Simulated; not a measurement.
# InGaP2 (P1): further runs

The runs below take InGaP2 through single point, with PBEsol.

Everything below comes from runs of the program. Logs are shortened: lines on timing, memory, paths and dates and some standing lists are left out, and cuts for length are marked.

## (1) Starting point

The typed cell holds 4 atoms: a = 7.022 Å, b = 7.049 Å, c = 7.035 Å, α = 34.06°, β = 32.93°, γ = 33.50°.

The cell comes from a database or a generator and needn't be the stable form of this composition.

## (2) Single point, PBEsol, 23.61 Å³/atom

File input.yaml:

```yaml
crystal:
  lattice:
    - [2.0039616924, 1.129956199, 6.6343427726]
    - [-2.0507818378, 1.2110510696, 6.6343427726]
    - [0.0468201454, -2.3410072687, 6.6343427726]
  atoms:
    - { symbol: In, position: [0.499753, 0.499753, 0.499753] }
    - { symbol: Ga, position: [0.999781, 0.999781, 0.999781] }
    - { symbol: P, position: [0.370042, 0.370042, 0.370042] }
    - { symbol: P, position: [0.880425, 0.880425, 0.880425] }
hamiltonian:
  xc: pbesol
  pseudopotentials: { kind: paw }
kpoints:
  mp_grid: { grid: [7, 6, 7] }
scf:
  occupations: { method: fermi_dirac, width: 0.05 }
output:
  forces: true
  stress: true
  eigenvalues: true
```

Potentials or basis: built-in PAW.

Run with:

```sh
dft run input.yaml --threads 2 --pin off --max-ram 5632MiB --backend cpu --events-out ev --progress --plain --runs-dir out
```

Standard output:

```text
Warning: RAYON_NUM_THREADS=2 ignored (pool sized by the plan → 2); use --threads N
basis.fft_grid_basis auto: the FFT boxes are laid along the combinations [[1, 0, -1], [-1, 1, 0], [1, 0, 0]] of the cell's own vectors, 3.985, 4.056 and 7.022 Å long. The dense box has 27×30×48 points. Along the cell's own vectors, as sized, it would have 48×48×48, 2.84 times as many. basis.fft_grid_basis: typed keeps the cell's own vectors: state it where this run's energies or levels are differenced outside the engine with another run's, or held beside a run that keeps those vectors.
Engine: dft, x86_64-unknown-linux-gnu
Pseudopotentials: kind: paw
Pseudopotential: In, paw, valence charge 13, recommended cutoff 420 eV (normal), In.paw
Pseudopotential: Ga, paw, valence charge 13, recommended cutoff 420 eV (normal), Ga.paw
Pseudopotential: P, paw, valence charge 5, recommended cutoff 420 eV (normal), P.paw
Functional definition: PBEsol
  exchange = pbesol_x
  correlation = pbesol_c
Crystal: 4 atoms, lattice volume = 94.424 Å³
Basis set: ecut = 420 eV, 1847 PW (Γ), FFT grids on a1−a3, −a1+a2, a1, exchange–correlation on 54×60×96 points (8 copies of the dense FFT grid, shifted against one another)
Bands: 22, of which v1, the nominal top of the filled ones, is band 18 counted from 1 (17 counted from 0)
Symmetry: 1 space group operations
Space group: P1 (ITA 1), of the structure as read, at distance tolerance 4.6e-5 Å
k-points: 148 of 294 (time reversal used)
Non-local potential: In, projectors of the file, l = 0: 2, l = 1: 2, l = 2: 2, l = 3: 2
Non-local potential: Ga, projectors of the file, l = 0: 2, l = 1: 2, l = 2: 3, l = 3: 1
Non-local potential: P, projectors of the file, l = 0: 2, l = 1: 2, l = 2: 2
PAW form: soft (Blöchl's): semilocal exchange-correlation on the pseudo side does not see the compensation charge
PAW frozen core: In, regenerated for the run's functional, and the local potential with it (the file was generated under x = pbe(κ = 0.804, μ = 0.2195149727645171), c = pbe(β = 0.06672455060314922))
PAW frozen core: Ga, regenerated for the run's functional, and the local potential with it (the file was generated under x = pbe(κ = 0.804, μ = 0.2195149727645171), c = pbe(β = 0.06672455060314922))
PAW frozen core: P, regenerated for the run's functional, and the local potential with it (the file was generated under x = pbe(κ = 0.804, μ = 0.2195149727645171), c = pbe(β = 0.06672455060314922))
PAW one-centre angular grid: In, 590 points (default); XC on 64 Gauss nodes
PAW one-centre angular grid: Ga, 590 points (default); XC on 64 Gauss nodes
PAW one-centre angular grid: P, 110 points (default); XC on 64 Gauss nodes
Initial density: superposition of atomic densities (neutral atoms: chi_scale 0, normalization atom), corrected by the library's trained network
Initial wavefunctions: pseudopotential atomic-orbital guess
Functional: x = pbesol(κ = 0.804, μ = 0.12345679012345678), c = pbesol(β = 0.046)
SCF iter   1: F=—  HF=-10749.738190 eV  |F-HF|=—  |Δ(HF+E_count)|=         —  Δρ=4.94e-3  dr2=4.07e-2  ethr=1.77e-3  ⟨swp⟩=6.6  Hψ=17176  notcnv=0
preconditioner: auto → Resta (q_TF=auto, 2.323 Å⁻¹)  ε∞=4.0  [insulator: Δε(μ)=0.408 eV  Ē_g=13.339 eV  σ=0.050 eV  W_gap=0.97  n_scr=22 (ndim 8)  ℏωp=22.9 eV  f_vac=0.020  D(μ)=0.01/eV (n_scr^D=0)  ε∞_Penn≈4.0]
SCF iter   2: F=—  HF=-10749.723969 eV  |F-HF|=—  |Δ(HF+E_count)|=   1.42e-2  Δρ=2.23e-3  dr2=7.30e-3  ethr=1.13e-4  ⟨swp⟩=2.0  Hψ=5491  notcnv=0
SCF iter   3: F=—  HF=-10749.722425 eV  |F-HF|=—  |Δ(HF+E_count)|=   1.54e-3  Δρ=7.08e-4  dr2=5.43e-4  ethr=2.03e-5  ⟨swp⟩=2.0  Hψ=5919  notcnv=0
SCF iter   4: F=—  HF=-10749.722363 eV  |F-HF|=—  |Δ(HF+E_count)|=   6.20e-5  Δρ=3.27e-4  dr2=1.67e-4  ethr=1.51e-6  ⟨swp⟩=2.0  Hψ=5905  notcnv=0
SCF iter   5: F=—  HF=-10749.722411 eV  |F-HF|=—  |Δ(HF+E_count)|=   4.72e-5  Δρ=1.21e-4  dr2=2.03e-5  ethr=4.64e-7  ⟨swp⟩=2.0  Hψ=5930  notcnv=0
SCF iter   6: F=—  HF=-10749.722421 eV  |F-HF|=—  |Δ(HF+E_count)|=   1.04e-5  Δρ=4.12e-5  dr2=2.00e-6  ethr=5.64e-8  ⟨swp⟩=2.0  Hψ=6052  notcnv=0
SCF iter   7: F=—  HF=-10749.722424 eV  |F-HF|=—  |Δ(HF+E_count)|=   2.54e-6  Δρ=9.90e-6  dr2=1.26e-7  ethr=5.55e-9  ⟨swp⟩=2.0  Hψ=6003  notcnv=0
SCF iter   8: F=-10749.722424 eV  HF=-10749.722424 eV  |F-HF|=2.31e-9  |Δ(HF+E_count)|=   1.18e-7  Δρ=2.74e-6  dr2=1.12e-8  ethr=2.78e-10  ⟨swp⟩=6.9  Hψ=14725  notcnv=0
SCF 1 converged in 8 iterations: F = -10749.722424 eV  dr2 = 1.12e-8
SCF converged after 8 iterations
Free energy (F): -10749.722424 eV
Harris-Foulkes:  -10749.722424 eV  (|F-HF|=2.31e-9)
Internal energy: -10749.722347 eV  (E = F + TS)
E sigma→0 (E₀):  -10749.722385 eV
Entropy (-TS):   -0.000076 eV (-0.019 meV/atom)
Fermi energy:    6.829054 eV
--- Per-component energies (eV) ---
  E_band       = -128.568326
  E_kinetic    = 497.169697
  E_local      = -3667.356417  (includes V_loc(G=0)·N_el)
  E_nonlocal   = 862.908930
  E_hartree    = 1593.943791
  E_xc         = -402.413082
  E_vxc        = -277.399767  (∫ρ·V_xc dr)
  E_paw        = -7143.243281  (= ΣΔE_a)
  E_vpaw       = -731.775386  (= ΣTr[D̂ρ^β])
  E_aug_tail   = -0.000085  (compensation charges beyond the density's cutoff)
  E_ewald      = -2491.922973
  E_core_change = 1.191072  (= ΣΔE_core)
  E_smearing   = -0.000076  (= −TS)
  E_closure    = -0.000000  (closes the sum)
  Σ components = -10749.722424   (vs F -10749.722424, Δ=0.00e0)
--- Forces (eV/Å), atoms counted from 1 ---
  atom   1  In     0.28881098     0.01724417    -0.05706764
  atom   2  Ga     0.10632604     0.01882659    -0.02088092
  atom   3  P     -0.10924655    -0.01850856     0.06452068
  atom   4  P     -0.28588713    -0.01756180     0.01341144
  max |Σ_I F_I| component: 1.64e-5 eV/Å
--- Stress (GPa, compression-positive) ---
       -2.444898       2.145416      -0.762696
        2.145416      -2.468869      -0.062488
       -0.762696      -0.062488      -2.592571
  P = ⅓ Tr σ = -2.5021 GPa (-25.021 kbar)
--- Band table (eV; the first three rows and the last of 148) ---
  k-point 0: bands = ["-8.1525", "-8.0938", "-8.0936", "-8.0365", "-8.0334", "-7.6382", "-7.5803", "-7.5746", "-7.4356", "-7.4346", "-5.2769", "-3.4672", "0.4130", "5.3178", "5.4434", "6.3596", "6.4680", "6.6159", "7.0229", "8.0368", "10.1162", "10.3344"]
  k-point 1: bands = ["-8.1506", "-8.0995", "-8.0890", "-8.0380", "-8.0334", "-7.6478", "-7.5782", "-7.5635", "-7.4423", "-7.4338", "-5.0607", "-3.3262", "0.5365", "4.1066", "4.9672", "5.1400", "6.0953", "6.1374", "8.2584", "8.9739", "10.0209", "10.7355"]
  k-point 2: bands = ["-8.1498", "-8.1097", "-8.0791", "-8.0423", "-8.0311", "-7.6876", "-7.5574", "-7.5390", "-7.4568", "-7.4256", "-4.4554", "-3.0007", "0.6633", "2.7562", "3.1921", "4.7231", "5.2199", "5.4476", "8.6660", "9.4455", "10.0079", "11.5901"]
  k-point 147: bands = ["-8.1522", "-8.1187", "-8.0712", "-8.0478", "-8.0257", "-7.7261", "-7.5403", "-7.5162", "-7.4675", "-7.4115", "-3.4838", "-3.0171", "0.4961", "1.5444", "3.5396", "4.0713", "4.2772", "4.9318", "8.2618", "9.1121", "9.6673", "11.1041"]
```

Run time: 7.7 s. Hardware: 2 threads of Intel Xeon 6975P-C (Granite Rapids), shared host; peak memory 0.57 GiB.

Results:

* Free energy: -10749.7224 eV
* Pressure: -2.5 GPa
* Largest force: 0.295 eV/Å
* Band gap on the k mesh: 0.41 eV, direct

Caveat: odd divisions of the mesh miss points on the zone boundary, where band edges often lie, so the gap on the mesh can be too wide; spin-orbit coupling is left out, which moves the levels of the heavy elements; the PAW data sets come from PBE, with cores solved anew for the run's functional, which leaves a small shift of forces and pressure.

## (3) Single point, PBEsol, 23.61 Å³/atom

Edit input.yaml of step 2 so:

```diff
@@ -2,5 +2,5 @@
   lattice:
-    - [2.0039616924, 1.129956199, 6.6343427726]
-    - [-2.0507818378, 1.2110510696, 6.6343427726]
-    - [0.0468201454, -2.3410072687, 6.6343427726]
+    - [2.0156667288, 1.1502299166, 6.6343427726]
+    - [-2.0390768014, 1.190777352, 6.6343427726]
+    - [0.0234100727, -2.3410072687, 6.6343427726]
   atoms:
@@ -14,3 +14,3 @@
 kpoints:
-  mp_grid: { grid: [7, 6, 7] }
+  mp_grid: { grid: [7, 7, 7] }
 scf:
@@ -21 +21,5 @@
   eigenvalues: true
+  write_density: true
+  write_potential: true
+  elf: true
+  volumetric_format: npy
```

Potentials or basis: built-in PAW.

Run with:

```sh
dft run input.yaml --threads 2 --pin off --max-ram 5632MiB --backend cpu --events-out ev --progress --plain --runs-dir out
```

Run time: 12 s. Hardware: 2 threads of Intel Xeon 6975P-C (Granite Rapids), shared host; peak memory 0.62 GiB.

The run converged. Its results:

```yaml
Free_energy: -10749.7369 eV
Pressure: -2.6 GPa
Largest_force: 0.150 eV/Å
Band_gap_on_the_k_mesh: 0.44 eV, direct
```

Caveat: odd divisions of the mesh miss points on the zone boundary, where band edges often lie, so the gap on the mesh can be too wide; spin-orbit coupling is left out, which moves the levels of the heavy elements; the PAW data sets come from PBE, with cores solved anew for the run's functional, which leaves a small shift of forces and pressure.
